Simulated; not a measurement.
Debugging a check of forces and pressure against finite differences of LaCu2 (distorted cell) (the DFT code, driven from Python).

`lacu2.py`
```python
'''Do the forces of LaCu2 match the slope of the free energy, atoms off their sites.'''

import dft
import numpy as np

VECTORS = np.array([
    [4.345, 0.0, 0.0],
    [-2.1725, 3.76288, 0.0],
    [0.0, 0.0, 3.819],
])
SITES = [
    ('La', (0.99858, 0.00022, 0.98939)),
    ('Cu', (0.34291, 0.67998, 0.50391)),
    ('Cu', (0.67307, 0.34051, 0.50238)),
]


def make_crystal(cell):
    crystal = dft.Crystal(lattice=dft.Lattice.of(cell))
    for symbol, position in SITES:
        crystal = crystal.atom(symbol, position)
    return crystal

def solve(crystal):
    return (
        crystal.calculation()
        .functional('PBEsol')
        .occupations(dft.OccupationsMethod.COLD, width=0.1)
        .basis(540, xc_grid=2)
        .kpoints(5, 5, 5)
        .scf(tolerance=1e-09)
        .stress()
        .run(threads=1)
    ).report


centre = solve(make_crystal(VECTORS))
start = make_crystal(VECTORS)
# central difference: F = -(E(+h) - E(-h)) / 2h
print(f'force on atom 1 along z: analytic {centre["forces_ev_ang"][1][2]:.4f} eV/A')
for h in (0.005, 0.02):
    shift = np.eye(3)[2] * h @ np.linalg.inv(VECTORS)
    plus, minus = (solve(start.move(1, to=np.array(SITES[1][1]) + sign * shift))['lagrangian_ev'] for sign in (1, -1))
    print(f'  step {h} A: numerical {-(plus - minus) / (2 * h):.4f} eV/A')
# P = -dF/dV; the difference feels the change of the plane-wave count with the cell
volume = abs(np.linalg.det(VECTORS))
larger, smaller = (solve(make_crystal(VECTORS * (1 + sign * 0.005) ** (1 / 3)))['lagrangian_ev'] for sign in (1, -1))
numerical = -(larger - smaller) / (0.01 * volume) * 160.21766
print(f'pressure: analytic {np.trace(centre["stress_gpa"]) / 3:.3f}, numerical {numerical:.3f} GPa')
```

```console
$ python lacu2.py
DeckWarning: output.stress: scf.convergence.dr2_threshold = 1e-9 eV is looser than the 3e-10 eV advised for a printed stress (1e-10 eV for each atom of the cell: 3). What an SCF threshold leaves in a stress goes as its square root, and in the free energy as the threshold itself, and one threshold admits the most on a small cell: of the crystals measured, under no hybrid functional and no lock of the moments, on runs that ended without the residual-converged pass, on stresses that held no estimate of that error, the worst erred by over 100 MPa in a component at 1e-7 eV an atom and by under 5 at 1e-10. Set scf.convergence.dr2_threshold to 3e-10 eV or tighter. The threshold is an SCF's pass mark: one that does not reach it within its budget of iterations ends unconverged, or closes short of it on a stop that the run arms, and scf.convergence.dr2_threshold's page says what that costs each kind of run
Traceback (most recent call last):
  File "lacu2.py", line 40, in <module>
    print(f'force on atom 1 along z: analytic {centre["forces_ev_ang"][1][2]:.4f} eV/A')
                                               ~~~~~~^^^^^^^^^^^^^^^^^
KeyError: 'forces_ev_ang'
$ echo $?
1
```
(Warnings from the package without file and line.)

What is wrong, and how is it mended?

The fault: the script reads a product that it never asked for. Mended:

```diff
--- before
+++ after
@@ -31,2 +31,3 @@
         .scf(tolerance=1e-09)
+        .forces()
         .stress()
```

With that change:

```console
$ python lacu2.py
DeckWarning: output.stress: scf.convergence.dr2_threshold = 1e-9 eV is looser than the 3e-10 eV advised for a printed stress (1e-10 eV for each atom of the cell: 3). What an SCF threshold leaves in a [...]
force on atom 1 along z: analytic -0.1023 eV/A
  step 0.005 A: numerical -0.1023 eV/A
  step 0.02 A: numerical -0.1023 eV/A
pressure: analytic -3.759, numerical -3.758 GPa
```
(Warnings from the package without file and line, shortened.)

Reading the output:
- For a metal this k-point mesh is coarse: on a finer one energies can move by several to tens of meV an atom and pressures by half a GPa or more, differences at one mesh by less.
- Pressure is positive in compression.
- The cell is a database structure, distorted on purpose.
- The central difference errs as the square of the step, so the shorter step is the fairer test; what remains comes from the finite grid and the SCF threshold.
- It ran for 110 s on 1 thread of Arm Neoverse V2, on a shared host, peak memory 0.49 GiB.
